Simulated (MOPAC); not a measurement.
# Cu2Se (Berzelianite) at PM7: moving one setting at a time

Which settings matter? One reference run, then one change at a time; some changes are unwise on purpose.

Method: PM7, atoms fixed, no spin polarisation, in MOPAC 23.2.5.

## 1. The structure to begin with

The structure is cubic, space group F-43m (No. 216). Conventional cell: a = 5.739 Å, b = 5.739 Å, c = 5.739 Å, α = 90.00°, β = 90.00°, γ = 90.00°. Cu (site symmetry -43m) is surrounded by 4 Cu at 2.49 Å and 4 Se at 2.49 Å. Around Cu (site symmetry -43m) lie 4 Cu at 2.49 Å and 6 Se at 2.87 Å. Se (site symmetry -43m) is surrounded by 10 Cu at 2.49 to 2.87 Å.

Coordinates:

```
Cu Se
1.0
     0.00000    2.86966    2.86966
     2.86966    0.00000    2.86966
     2.86966    2.86966    0.00000
Cu Se
2 1
Direct
  0.25000 0.25000 0.25000
  0.50000 0.50000 0.50000
  0.00000 0.00000 0.00000
```

## 2. The reference run

The gap of PM6 and PM7 is a difference of Hartree-Fock-like orbital energies, with no screening; it often comes out too large, and it hangs on the parameters.

run.mop reads:

```
PM7 1SCF GRADIENTS AUX(PRECISION=6) THREADS=1
crystal as a cluster of 2x2x2 conventional cells

Cu 10.043808 1 1.434830 1 -7.174149 1
Cu 0.000000 1 2.869660 1 -5.739319 1
Se 8.608979 1 0.000000 1 -8.608979 1
Cu 4.304489 1 1.434830 1 -7.174149 1
Cu 5.739319 1 2.869660 1 -5.739319 1
Se 2.869660 1 0.000000 1 -8.608979 1
Cu 7.174149 1 4.304489 1 -7.174149 1
Cu 8.608979 1 5.739319 1 -5.739319 1
Se 5.739319 1 2.869660 1 -8.608979 1
Cu 10.043808 1 7.174149 1 -7.174149 1
Cu 0.000000 1 8.608979 1 -5.739319 1
Se 8.608979 1 5.739319 1 -8.608979 1
Cu 7.174149 1 1.434830 1 -4.304489 1
Cu 8.608979 1 2.869660 1 -2.869660 1
Se 5.739319 1 0.000000 1 -5.739319 1
Cu 10.043808 1 4.304489 1 -4.304489 1
Cu 0.000000 1 5.739319 1 -2.869660 1
Se 8.608979 1 2.869660 1 -5.739319 1
Cu 10.043808 1 1.434830 1 -1.434830 1
Cu 0.000000 1 2.869660 1 0.000000 1
Se 8.608979 1 0.000000 1 -2.869660 1
Cu 1.434830 1 4.304489 1 -7.174149 1
Cu 2.869660 1 5.739319 1 -5.739319 1
Se 0.000000 1 2.869660 1 -8.608979 1
Cu 4.304489 1 7.174149 1 -7.174149 1
Cu 5.739319 1 8.608979 1 -5.739319 1
Se 2.869660 1 5.739319 1 -8.608979 1
Cu 7.174149 1 10.043808 1 -7.174149 1
Cu 8.608979 1 0.000000 1 -5.739319 1
Se 5.739319 1 8.608979 1 -8.608979 1
Cu 1.434830 1 1.434830 1 -4.304489 1
Cu 2.869660 1 2.869660 1 -2.869660 1
Se 0.000000 1 0.000000 1 -5.739319 1
Cu 4.304489 1 4.304489 1 -4.304489 1
Cu 5.739319 1 5.739319 1 -2.869660 1
Se 2.869660 1 2.869660 1 -5.739319 1
Cu 7.174149 1 7.174149 1 -4.304489 1
Cu 8.608979 1 8.608979 1 -2.869660 1
Se 5.739319 1 5.739319 1 -5.739319 1
Cu 10.043808 1 10.043808 1 -4.304489 1
Cu 0.000000 1 0.000000 1 -2.869660 1
Se 8.608979 1 8.608979 1 -5.739319 1
Cu 4.304489 1 1.434830 1 -1.434830 1
Cu 5.739319 1 2.869660 1 0.000000 1
Se 2.869660 1 0.000000 1 -2.869660 1
Cu 7.174149 1 4.304489 1 -1.434830 1
Cu 8.608979 1 5.739319 1 0.000000 1
Se 5.739319 1 2.869660 1 -2.869660 1
Cu 10.043808 1 7.174149 1 -1.434830 1
Cu 0.000000 1 8.608979 1 0.000000 1
Se 8.608979 1 5.739319 1 -2.869660 1
Cu 7.174149 1 1.434830 1 -10.043808 1
Cu 8.608979 1 2.869660 1 -8.608979 1
Se 5.739319 1 0.000000 1 0.000000 1
Cu 10.043808 1 4.304489 1 -10.043808 1
Cu 0.000000 1 5.739319 1 -8.608979 1
Se 8.608979 1 2.869660 1 0.000000 1
Cu 1.434830 1 10.043808 1 -7.174149 1
Cu 2.869660 1 0.000000 1 -5.739319 1
Se 0.000000 1 8.608979 1 -8.608979 1
Cu 1.434830 1 7.174149 1 -4.304489 1
Cu 2.869660 1 8.608979 1 -2.869660 1
Se 0.000000 1 5.739319 1 -5.739319 1
Cu 4.304489 1 10.043808 1 -4.304489 1
Cu 5.739319 1 0.000000 1 -2.869660 1
Se 2.869660 1 8.608979 1 -5.739319 1
Cu 1.434830 1 4.304489 1 -1.434830 1
Cu 2.869660 1 5.739319 1 0.000000 1
Se 0.000000 1 2.869660 1 -2.869660 1
Cu 4.304489 1 7.174149 1 -1.434830 1
Cu 5.739319 1 8.608979 1 0.000000 1
Se 2.869660 1 5.739319 1 -2.869660 1
Cu 7.174149 1 10.043808 1 -1.434830 1
Cu 8.608979 1 0.000000 1 0.000000 1
Se 5.739319 1 8.608979 1 -2.869660 1
Cu 1.434830 1 1.434830 1 -10.043808 1
Cu 2.869660 1 2.869660 1 -8.608979 1
Se 0.000000 1 0.000000 1 0.000000 1
Cu 4.304489 1 4.304489 1 -10.043808 1
Cu 5.739319 1 5.739319 1 -8.608979 1
Se 2.869660 1 2.869660 1 0.000000 1
Cu 7.174149 1 7.174149 1 -10.043808 1
Cu 8.608979 1 8.608979 1 -8.608979 1
Se 5.739319 1 5.739319 1 0.000000 1
Cu 10.043808 1 10.043808 1 -10.043808 1
Cu 0.000000 1 0.000000 1 -8.608979 1
Se 8.608979 1 8.608979 1 0.000000 1
Cu 1.434830 1 10.043808 1 -1.434830 1
Cu 2.869660 1 0.000000 1 0.000000 1
Se 0.000000 1 8.608979 1 -2.869660 1
Cu 1.434830 1 7.174149 1 -10.043808 1
Cu 2.869660 1 8.608979 1 -8.608979 1
Se 0.000000 1 5.739319 1 0.000000 1
Cu 4.304489 1 10.043808 1 -10.043808 1
Cu 5.739319 1 0.000000 1 -8.608979 1
Se 2.869660 1 8.608979 1 0.000000 1
Tv 11.478638 1 0.000000 1 0.000000 1
Tv 0.000000 1 0.000000 1 -11.478638 1
Tv 0.000000 1 11.478638 1 0.000000 1
```

The run is started by

```bash
> mopac run.mop
```

Output (excerpt; [...] marks lines left out):

```text
[...]
           Empirical Formula: Cu64 Se32  =    96 atoms
[...]
     SCF FIELD WAS ACHIEVED
[...]
                                                       MOPAC v23.2.5 Linux
          FINAL HEAT OF FORMATION =      13787.74780 KCAL/MOL =   57687.93678 KJ/MOL
          Calculated Heat of Formation is very large, re-run using keyword 'CHECK'
          H.o.F. per unit cell    =        430.86712 KCAL, for 32 unit cells, unit cell = Cu2 Se1
          GRADIENT NORM           =       5732.81686          =       585.10315 PER ATOM
          IONIZATION POTENTIAL    =          6.650929 EV
          HOMO LUMO ENERGIES (EV) =         -6.651 -4.141
          NO. OF FILLED LEVELS    =        448
          MOLECULAR WEIGHT        =       6593.6640         POINT GROUP:  C3v
          VOLUME OF UNIT CELL     =       1512.415 CUBIC ANGSTROMS
          DENSITY                 =          7.239 GRAMS/CC
[...]
                             CARTESIAN COORDINATES
   1   Cu       10.043808000     1.434830000    -7.174149000
   2   Cu        0.000000000     2.869660000    -5.739319000
   3   Se        8.608979000     0.000000000    -8.608979000
   4   Cu        4.304489000     1.434830000    -7.174149000
   5   Cu        5.739319000     2.869660000    -5.739319000
   6   Se        2.869660000     0.000000000    -8.608979000
   7   Cu        7.174149000     4.304489000    -7.174149000
   8   Cu        8.608979000     5.739319000    -5.739319000
   9   Se        5.739319000     2.869660000    -8.608979000
  10   Cu       10.043808000     7.174149000    -7.174149000
  11   Cu        0.000000000     8.608979000    -5.739319000
  12   Se        8.608979000     5.739319000    -8.608979000
  13   Cu        7.174149000     1.434830000    -4.304489000
[...]
              NET ATOMIC CHARGES AND DIPOLE CONTRIBUTIONS
  ATOM NO.   TYPE          CHARGE      No. of ELECS.   s-Pop       p-Pop       d-Pop
    1         Cu           0.115594       10.8844     0.72341     0.16135     9.99965
    2         Cu           0.333515       10.6665     0.59095     0.07571     9.99983
    3         Se          -0.448247        6.4482     1.96448     4.48376
    4         Cu           0.115541       10.8845     0.72346     0.16136     9.99965
    5         Cu           0.333575       10.6664     0.59089     0.07570     9.99983
    6         Se          -0.450173        6.4502     1.96446     4.48571
    7         Cu           0.115690       10.8843     0.72331     0.16135     9.99965
    8         Cu           0.333596       10.6664     0.59088     0.07570     9.99983
    9         Se          -0.449188        6.4492     1.96447     4.48472
   10         Cu           0.115602       10.8844     0.72340     0.16135     9.99965
   11         Cu           0.333562       10.6664     0.59091     0.07570     9.99983
   12         Se          -0.450202        6.4502     1.96446     4.48574
[...]
 * JOB ENDED NORMALLY *
[...]
```

Run time: 3.9 min. Hardware: 1 thread of Arm Neoverse V1, shared host; peak memory 0.13 GiB.

Gap 2.51 eV. The 96 atoms of the cluster fold only a few k-points onto the zone centre, so gap and energy may not be converged in the cluster's size. The state is unphysical (a heat of formation of +144 kcal/mol an atom), so these numbers say nothing of the crystal.

## 3. Change: method = AM1

Changes to run.mop since step 2:

```diff
@@ -1,2 +1,2 @@
-PM7 1SCF GRADIENTS AUX(PRECISION=6) THREADS=1
+AM1 1SCF GRADIENTS AUX(PRECISION=6) THREADS=1
 crystal as a cluster of 2x2x2 conventional cells
```

The run is started by

```bash
> mopac run.mop
```

Output:

```text
[... start of the log left out ...]
    88        Cu          1.4348     10.0438     -1.4348
    89        Cu          2.8697      0.0000      0.0000
    90        Se          0.0000      8.6090     -2.8697
    91        Cu          1.4348      7.1741    -10.0438
    92        Cu          2.8697      8.6090     -8.6090
    93        Se          0.0000      5.7393      0.0000
    94        Cu          4.3045     10.0438    -10.0438
    95        Cu          5.7393      0.0000     -8.6090
    96        Se          2.8697      8.6090      0.0000

 DATA ARE NOT AVAILABLE FOR ELEMENT NO. 29
 Se: (AM1): J. J. P. STEWART, J. MOL. MOD., 10, 155-164 (2004)

          SOME ELEMENTS HAVE BEEN SPECIFIED FOR WHICH
          NO PARAMETERS ARE AVAILABLE.  CALCULATION STOPPED.

          Parameters for some elements are missing

           Empirical Formula: Cu64 Se32  =    96 atoms

 ******************************************************************************
 *                                                                            *
 *     Error and normal termination messages reported in this calculation     *
 *                                                                            *
 * Parameters for some elements are missing                                   *
 * JOB ENDED NORMALLY                                                         *
 *                                                                            *
 ******************************************************************************

 TOTAL JOB TIME:             0.01 SECONDS

 == MOPAC DONE ==
```

Run time: 0.05 s. Hardware: 1 thread of Arm Neoverse V1, shared host; peak memory 0.014 GiB.

The program refused the job: «Parameters for some elements are missing».

## 4. Change: method = PM6-D3H4

Changes to run.mop since step 3:

```diff
@@ -1,2 +1,2 @@
-AM1 1SCF GRADIENTS AUX(PRECISION=6) THREADS=1
+PM6-D3H4 1SCF GRADIENTS AUX(PRECISION=6) THREADS=1
 crystal as a cluster of 2x2x2 conventional cells
```

The run is started by

```bash
> mopac run.mop
```

Output:

```text
[... start of the log left out ...]
    73        Cu          7.1741     10.0438     -1.4348
    74        Cu          8.6090      0.0000      0.0000
    75        Se          5.7393      8.6090     -2.8697
    76        Cu          1.4348      1.4348    -10.0438
    77        Cu          2.8697      2.8697     -8.6090
    78        Se          0.0000      0.0000      0.0000
    79        Cu          4.3045      4.3045    -10.0438
    80        Cu          5.7393      5.7393     -8.6090
    81        Se          2.8697      2.8697      0.0000
    82        Cu          7.1741      7.1741    -10.0438
    83        Cu          8.6090      8.6090     -8.6090
    84        Se          5.7393      5.7393      0.0000
    85        Cu         10.0438     10.0438    -10.0438
    86        Cu          0.0000      0.0000     -8.6090
    87        Se          8.6090      8.6090      0.0000
    88        Cu          1.4348     10.0438     -1.4348
    89        Cu          2.8697      0.0000      0.0000
    90        Se          0.0000      8.6090     -2.8697
    91        Cu          1.4348      7.1741    -10.0438
    92        Cu          2.8697      8.6090     -8.6090
    93        Se          0.0000      5.7393      0.0000
    94        Cu          4.3045     10.0438    -10.0438
    95        Cu          5.7393      0.0000     -8.6090
    96        Se          2.8697      8.6090      0.0000

 General Reference for PM6:
 "Optimization of Parameters for Semiempirical Methods V: Modification of NDDO Approximations
 and Application to 70 Elements", J. J. P. Stewart, J. Mol. Mod., 13, 1173-1213 (2007)

           Empirical Formula: Cu64 Se32  =    96 atoms

      RHF CALCULATION, NO. OF DOUBLY OCCUPIED LEVELS = 448
```

It took 5 min on 1 thread of Arm Neoverse V1, shared host.

The run met its time limit.

## 5. Change: method = MNDO

Changes to run.mop since step 4:

```diff
@@ -1,2 +1,2 @@
-PM6-D3H4 1SCF GRADIENTS AUX(PRECISION=6) THREADS=1
+MNDO 1SCF GRADIENTS AUX(PRECISION=6) THREADS=1
 crystal as a cluster of 2x2x2 conventional cells
```

The run is started by

```bash
> mopac run.mop
```

Output:

```text
[... start of the log left out ...]
    88        Cu          1.4348     10.0438     -1.4348
    89        Cu          2.8697      0.0000      0.0000
    90        Se          0.0000      8.6090     -2.8697
    91        Cu          1.4348      7.1741    -10.0438
    92        Cu          2.8697      8.6090     -8.6090
    93        Se          0.0000      5.7393      0.0000
    94        Cu          4.3045     10.0438    -10.0438
    95        Cu          5.7393      0.0000     -8.6090
    96        Se          2.8697      8.6090      0.0000

 DATA ARE NOT AVAILABLE FOR ELEMENT NO. 29
 Se: (MNDO): J. J. P. STEWART, J. MOL. MOD., 10, 155-164 (2004)

          SOME ELEMENTS HAVE BEEN SPECIFIED FOR WHICH
          NO PARAMETERS ARE AVAILABLE.  CALCULATION STOPPED.

          Parameters for some elements are missing

           Empirical Formula: Cu64 Se32  =    96 atoms

 ******************************************************************************
 *                                                                            *
 *     Error and normal termination messages reported in this calculation     *
 *                                                                            *
 * Parameters for some elements are missing                                   *
 * JOB ENDED NORMALLY                                                         *
 *                                                                            *
 ******************************************************************************

 TOTAL JOB TIME:             0.01 SECONDS

 == MOPAC DONE ==
```

It took 0.05 s on 1 thread of Arm Neoverse V1, shared host; peak memory 0.014 GiB.

The program refused the job: «Parameters for some elements are missing».

## 6. Change: method = PM3

Changes to run.mop since step 5:

```diff
@@ -1,2 +1,2 @@
-MNDO 1SCF GRADIENTS AUX(PRECISION=6) THREADS=1
+PM3 1SCF GRADIENTS AUX(PRECISION=6) THREADS=1
 crystal as a cluster of 2x2x2 conventional cells
```

The run is started by

```bash
> mopac run.mop
```

Output:

```text
[... start of the log left out ...]
    88        Cu          1.4348     10.0438     -1.4348
    89        Cu          2.8697      0.0000      0.0000
    90        Se          0.0000      8.6090     -2.8697
    91        Cu          1.4348      7.1741    -10.0438
    92        Cu          2.8697      8.6090     -8.6090
    93        Se          0.0000      5.7393      0.0000
    94        Cu          4.3045     10.0438    -10.0438
    95        Cu          5.7393      0.0000     -8.6090
    96        Se          2.8697      8.6090      0.0000

 DATA ARE NOT AVAILABLE FOR ELEMENT NO. 29
 Se: (PM3): J. J. P. STEWART, J. COMP. CHEM. 12, 320-341 (1991).

          SOME ELEMENTS HAVE BEEN SPECIFIED FOR WHICH
          NO PARAMETERS ARE AVAILABLE.  CALCULATION STOPPED.

          Parameters for some elements are missing

           Empirical Formula: Cu64 Se32  =    96 atoms

 ******************************************************************************
 *                                                                            *
 *     Error and normal termination messages reported in this calculation     *
 *                                                                            *
 * Parameters for some elements are missing                                   *
 * JOB ENDED NORMALLY                                                         *
 *                                                                            *
 ******************************************************************************

 TOTAL JOB TIME:             0.00 SECONDS

 == MOPAC DONE ==
```

Run time: 0.05 s. Hardware: 1 thread of Arm Neoverse V1, shared host; peak memory 0.014 GiB.

The program refused the job: «Parameters for some elements are missing».

## 7. Change: method = PM8

Changes to run.mop since step 6:

```diff
@@ -1,2 +1,2 @@
-PM3 1SCF GRADIENTS AUX(PRECISION=6) THREADS=1
+PM8 1SCF GRADIENTS AUX(PRECISION=6) THREADS=1
 crystal as a cluster of 2x2x2 conventional cells
```

The run is started by

```bash
> mopac run.mop
```

Output:

```text
[... start of the log left out ...]
    88        Cu          1.4348     10.0438     -1.4348
    89        Cu          2.8697      0.0000      0.0000
    90        Se          0.0000      8.6090     -2.8697
    91        Cu          1.4348      7.1741    -10.0438
    92        Cu          2.8697      8.6090     -8.6090
    93        Se          0.0000      5.7393      0.0000
    94        Cu          4.3045     10.0438    -10.0438
    95        Cu          5.7393      0.0000     -8.6090
    96        Se          2.8697      8.6090      0.0000

 DATA ARE NOT AVAILABLE FOR ELEMENT NO. 29
 DATA ARE NOT AVAILABLE FOR ELEMENT NO. 34

          SOME ELEMENTS HAVE BEEN SPECIFIED FOR WHICH
          NO PARAMETERS ARE AVAILABLE.  CALCULATION STOPPED.

          Parameters for some elements are missing

           Empirical Formula: Cu64 Se32  =    96 atoms

 ******************************************************************************
 *                                                                            *
 *     Error and normal termination messages reported in this calculation     *
 *                                                                            *
 * Parameters for some elements are missing                                   *
 * JOB ENDED NORMALLY                                                         *
 *                                                                            *
 ******************************************************************************

 TOTAL JOB TIME:             0.01 SECONDS

 == MOPAC DONE ==
```

Wall time 0.05 s (1 thread of Arm Neoverse V1, shared host); peak memory 0.014 GiB.

The program refused the job: «Parameters for some elements are missing».

## 8. Change: cluster = 1x1x1

run.mop reads:

```
PM7 1SCF GRADIENTS AUX(PRECISION=6) THREADS=1
crystal as a cluster of 1x1x1 conventional cells

Cu 4.304489 1 1.434830 1 -1.434830 1
Cu 0.000000 1 2.869660 1 0.000000 1
Se 2.869660 1 0.000000 1 -2.869660 1
Cu 1.434830 1 4.304489 1 -1.434830 1
Cu 2.869660 1 0.000000 1 0.000000 1
Se 0.000000 1 2.869660 1 -2.869660 1
Cu 1.434830 1 1.434830 1 -4.304489 1
Cu 2.869660 1 2.869660 1 -2.869660 1
Se 0.000000 1 0.000000 1 0.000000 1
Cu 4.304489 1 4.304489 1 -4.304489 1
Cu 0.000000 1 0.000000 1 -2.869660 1
Se 2.869660 1 2.869660 1 0.000000 1
Tv 5.739319 1 0.000000 1 0.000000 1
Tv 0.000000 1 0.000000 1 -5.739319 1
Tv 0.000000 1 5.739319 1 0.000000 1
```

The run is started by

```bash
> mopac run.mop
```

Output:

```text
[... start of the log left out ...]
     4        Cu          1.4348      4.3045     -1.4348
     5        Cu          2.8697      0.0000      0.0000
     6        Se          0.0000      2.8697     -2.8697
     7        Cu          1.4348      1.4348     -4.3045
     8        Cu          2.8697      2.8697     -2.8697
     9        Se          0.0000      0.0000      0.0000
    10        Cu          4.3045      4.3045     -4.3045
    11        Cu          0.0000      0.0000     -2.8697
    12        Se          2.8697      2.8697      0.0000

 General Reference for PM7:
 "Optimization of Parameters for Semiempirical Methods VI: More Modifications to the
 NDDO Approximations and Re-optimization of Parameters", J. J. P. Stewart, J. Mol. Mod., 1:32, 19 (2013)

           Empirical Formula: Cu8 Se4  =    12 atoms

          Excessive size of lattice vector summation
          To avoid this problem, pack atoms more tightly in the central unit cell (try MAKPOL)
          To over-ride this safety check, add keyword 'GEO-OK'

 ******************************************************************************
 *                                                                            *
 *     Error and normal termination messages reported in this calculation     *
 *                                                                            *
 * Excessive size of lattice vector summation                                 *
 * JOB ENDED NORMALLY                                                         *
 *                                                                            *
 ******************************************************************************

 TOTAL JOB TIME:             0.00 SECONDS

 == MOPAC DONE ==
```

Run time: 0.05 s. Hardware: 1 thread of Arm Neoverse V1, shared host; peak memory 0.014 GiB.

The program refused the job: «Excessive size of lattice vector summation».

## 9. Results

| change | ends | gap (eV) | energy (meV/atom) | pressure (GPa) | time |
| --- | --- | --- | --- | --- | --- |
| none | converged | 2.51 | 0 | – | 3.9 min |
| method = AM1 | refused | – | – | – | 0.05 s |
| method = PM6-D3H4 | time limit | – | – | – | 5 min |
| method = MNDO | refused | – | – | – | 0.05 s |
| method = PM3 | refused | – | – | – | 0.05 s |
| method = PM8 | refused | – | – | – | 0.05 s |
| cluster = 1x1x1 | refused | – | – | – | 0.05 s |

The first row holds values, the others changes from it. Keys are the program's: temperature in eV (tblite) or K (CP2K), cutoffs in Ry, CUTOFP in Å. 6 of the 6 changes gave no result. The reference state itself is unphysical, so no row gives a property of the crystal; the table shows only how the method answers to its settings.
